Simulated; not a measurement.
**How much do the gradients of La2SnS5 depend on the method?**

Cell: a Materials Project structure (computed, not necessarily an observed phase), atoms as given.

```cif
data_La2SnS5
_symmetry_space_group_name_H-M 'Pbam'
_symmetry_Int_Tables_number 55
_cell_length_a 7.9839
_cell_length_b 11.3341
_cell_length_c 4.0190
_cell_angle_alpha 90.000
_cell_angle_beta 90.000
_cell_angle_gamma 90.000
loop_
_atom_site_label
_atom_site_type_symbol
_atom_site_symmetry_multiplicity
_atom_site_Wyckoff_symbol
_atom_site_fract_x
_atom_site_fract_y
_atom_site_fract_z
La La 4 h 0.5751 0.1689 0.5000
Sn Sn 2 a 0.5000 0.5000 0.0000
S7 S 4 h 0.6872 0.4307 0.5000
S11 S 4 g 0.8577 0.2016 0.0000
S13 S 2 c 0.5000 0.0000 0.0000
```

One atom of each set is listed.

First run. The numbers come from a DFT calculation (PBE, plane waves and PAW, scalar-relativistic, 420 eV cutoff, Γ-centred 4×3×8 k-points, Fermi–Dirac smearing 0.05 eV).

```json
{"site": "La", "V_zz (10²¹ V/m²)": "6.52", "η": "0.20"}
{"site": "Sn", "V_zz (10²¹ V/m²)": "4.35", "η": "0.63"}
{"site": "S7", "V_zz (10²¹ V/m²)": "8.16", "η": "0.93"}
{"site": "S11", "V_zz (10²¹ V/m²)": "6.15", "η": "0.21"}
{"site": "S13", "V_zz (10²¹ V/m²)": "-2.79", "η": "0.41"}
```

Second run. The same atoms and settings, except that the functional is r2SCAN and the cutoff is 500 eV.

Task: Given the first result, estimate the second.

Result: 

```tsv
site	V_zz	η	change of V_zz
La	6.59	0.20	+0.07
Sn	4.30	0.61	-0.05
S7	8.51	0.88	+0.35
S11	6.31	0.19	+0.16
S13	-3.57	0.36	-0.78
```

The largest change of V_zz is on S13, from -2.79 to -3.57. In per cent, |V_zz| changes by +1 on La, -1 on Sn, +3 to +28 on S (all sites that start above 2). Isomer shifts (Sn against SnO₂, from the density at the nucleus and a line fitted to measured compounds for each functional; the lines scatter by about 0.1 mm/s, so smaller changes between functionals mean little): Sn 1.27 → 1.24 mm/s. The first run finds no gap above 0.1 eV, the second does.

Without spin–orbit coupling (the program notes it for La and Sn) the gradients can shift by some per cent, and by up to a factor of two, as the program warns.
For the first run: With no gap above 0.1 eV, as in a metal, the gradients can converge slowly in k. Semilocal functionals make gaps too small and can close them, so the real compound need not be a metal.
For the second run: With a gap of 0.22 eV under a smearing of 0.05 eV the band edges are partly filled, so small gradients can hang on the smearing and the k-mesh. With these PAW files V_zz is typically within 2 to 3 % of all-electron values, but misses above 10 % occur on Sn.

Timing: of two timed runs behind this (inputs of 16 atoms), the shorter took 52 s of wall time and the longer 1.7 min, on one thread of Intel Xeon 6975P-C (Granite Rapids). Launch command: `dft run input.yaml --threads 1 --pin off --max-ram 2560MiB --backend cpu --events-out ev --progress --plain --runs-dir out`. The hosts were shared, so the times are rough. The program was a development build.
